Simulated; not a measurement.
**Cu: checking an input**

System: Cu, an experimental structure (space group Fm-3m); the cell holds 1 atom. The computed pressure is over 10 GPa in size, so the cell is far from the computed equilibrium volume. Source: COD entry 9013023, which need not be the ambient phase.

Method: DFT, r2SCAN, PAW, plane waves, scalar-relativistic.

```yaml
crystal:
  lattice:
    - [0.0, 1.846, 1.846]
    - [1.846, 0.0, 1.846]
    - [1.846, 1.846, 0.0]
  atoms:
    - { symbol: Cu, position: [0.0, 0.0, 0.0] }
hamiltonian:
  xc: r2scan
  pseudopotentials: { kind: paw }
basis:
  ecutwfc: 500
kpoints:
  mp_grid: { grid: [14, 14, 14] }
scf:
  occupations: { method: fixed }
  lower_state_search: "off"
  max_iter: 100
output:
  forces: true
  stress: true
```

The run was started with:
```sh
dft run input.yaml --threads 2 --pin off --max-ram 5120MiB --backend cpu --events-out ev --progress --plain --runs-dir out
```

Machine: 2 threads of Arm Neoverse V2 (shared host).

**Question.** Does the program run this input?

**Answer.** No, it refuses it: inconsistent input (scf.occupations.method, magnetization): a σ = 0 step fill (method: fixed, or a smearing width below the step floor) cannot realise an odd electron count (19) without a locked total moment — the per-k integer fill puts the same N_el/2 bands in each spin channel; set magnetization.spin_polarized: true with magnetization.spin_locking.lock_magnetization: hard and an odd magnetization.initial_magnetization (the unpaired electron then fills one channel), or use a smearing method with a finite width, such as fermi_dirac

**Question.** What has to change?

**Answer.** The setting at fault is “fixed occupations”: with Gaussian smearing of 0.1 eV and the automatic number of bands the same cell converges in 6 iterations, with no gap on the k-mesh. Changes that cure it: Fermi–Dirac smearing of 0.1 eV (6 iterations, free energy shifted by -4.0 meV/atom, zero-width estimate shifted by +0.3 meV/atom, pressure -12.1 GPa against -12.2).
